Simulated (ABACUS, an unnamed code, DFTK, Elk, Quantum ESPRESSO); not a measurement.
# Fitting the PBE energy curve of Ag

```
Ag
1.0
     0.00000    2.04275    2.04275
     2.04275    0.00000    2.04275
     2.04275    2.04275    0.00000
Ag
1
Direct
  0.00000 0.00000 0.00000
```

The cell was scaled at fixed shape and fractions and run with Quantum ESPRESSO, SG15 PBE 1.2, cutoff 952 eV; PBE, k mesh 11 × 11 × 11 on the cell of 1 atom, fermi-dirac occupations of 0.05 eV, no spin polarisation, no spin-orbit coupling. Energies are those that the program minimises, any entropy of the smearing included. For a metal such a mesh isn't converged to the digits shown.

| V (Å³/atom) | energy over the lowest row (meV/atom) |
| --- | --- |
| 16.0252 | 62.86 |
| 16.3662 | 38.91 |
| 16.7071 | 21.41 |
| 17.0481 | ? |
| 17.3890 | 2.64 |
| 17.7300 | 0.00 |
| 18.0710 | 1.10 |

Problem. Fit the third-order Birch-Murnaghan form, give V0, B0 and B′, and predict the energy left open.

Solution. With y = (V0/V)^(2/3), E = E0 + (9 V0 B0/16) [(y - 1)³ B′ + (y - 1)² (6 - 4y)]. Least squares through the rows shown give V0 = 17.7931 Å³/atom, E0 = -0.06 meV, B0 = 89.18 GPa (1 eV/Å³ = 160.218 GPa) and B′ = 6.26, with a largest miss of 0.01 meV. At V = 17.0481 the form with these constants gives 9.57 meV; the run gave 9.56 meV an atom. Other set-ups at this level, from all their volumes (Å³/atom, GPa): ABACUS, PseudoDojo NC SR 0.4.1 PBE standard, plane waves: V0 17.805, B0 89.74; the unnamed code, unnamed-code PAW (earlier soft set): V0 17.808, B0 89.69; DFTK, PseudoDojo SR PBE 0.4.1 standard (PBE): V0 17.793, B0 90.05; Elk, all-electron APW+lo, large basis: V0 17.785, B0 90.35. Measured volume: 17.05 Å³/atom (arxiv:1608.01376), so the fit lies +4.4 % from it. The runs are for a static lattice.

PBE makes silver too large, and the close agreement in V0 between the pseudopotential, PAW and all-electron set-ups points to the functional rather than the treatment of the core. Lattice vibrations expand the metal, so taking them out of the measured volume would widen the disagreement, not remove it. PBE is known to underbind the late 4d and 5d metals. In silver, the likely causes are a gradient correction that weakens cohesion too much and the missing dispersion attraction between the polarisable, filled 4d shells, which these data can't separate. The overlarge volume also tends to lower the bulk modulus, since the resistance to compression from Pauli repulsion between d shells and from the kinetic energy of the sp electrons falls quickly as the atoms move apart. The positive B′ expresses the same stiffening under pressure. The omitted energy is a good test of interpolation, but with only one row beyond the fitted minimum, the curve says little about silver under strong expansion.

Wall-clock: PBE equation of state in the unnamed code, 5.2 s on one thread. The hosts were shared, and the unnamed code was a development build. The version of Quantum ESPRESSO was 7.5.
